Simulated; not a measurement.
Space group P-6m2 (No. 187). a = 2.798 Å, b = 2.798 Å, c = 4.162 Å, α = 90.00°, β = 90.00°, γ = 120.00°
```csv
atom,site,symmetry,x,y,z
Li,1e,-6m2,0.6667,0.3333,0.0000
Pd,1b,-6m2,0.0000,0.0000,0.5000
```

Equation of state of this LiPd structure (not necessarily the ground state), with shape and atoms relaxed at each volume where symmetry leaves them free. It has no gap at any of these volumes. These are results of DFT PBE, scalar-relativistic, plane waves, PAW, not measurements.

Plane waves to 420 eV, a k mesh through Γ of 18×18×10 on the computed 2-atom cell and Gaussian smearing (0.10 eV); no spin polarisation.

```json
{"V (Å³/atom)": "12.420", "E − E(largest V) (meV/atom)": "33.53", "P (GPa)": "13.25"}
{"V (Å³/atom)": "12.843", "E − E(largest V) (meV/atom)": "4.21", "P (GPa)": "9.08"}
{"V (Å³/atom)": "13.266", "E − E(largest V) (meV/atom)": "-14.96", "P (GPa)": "5.56"}
{"V (Å³/atom)": "13.690", "E − E(largest V) (meV/atom)": "-25.50", "P (GPa)": "2.55"}
{"V (Å³/atom)": "14.113", "E − E(largest V) (meV/atom)": "-28.75", "P (GPa)": "0.00"}
{"V (Å³/atom)": "14.536", "E − E(largest V) (meV/atom)": "-25.82", "P (GPa)": "-2.16"}
{"V (Å³/atom)": "14.960", "E − E(largest V) (meV/atom)": "-17.66", "P (GPa)": "-3.98"}
{"V (Å³/atom)": "15.524", "E − E(largest V) (meV/atom)": "0.00", "P (GPa)": "-5.98"}
```

**Question.** Fit a third-order Birch–Murnaghan equation to E(V).

**Answer.** V0 = 14.11 Å³/atom, B0 = 78 GPa, B0' = 4.5.

Wall-clock times with 2 atoms in the input, where recorded: PBE cell relaxation, 22 s on one thread of Intel Xeon 6975P-C (Granite Rapids); PBE fixed-volume relaxation (7 runs), 16 to 24 s each on one thread (processor not recorded). This isn't a like-for-like benchmark. Some hosts were shared with other jobs. The program was a development build.
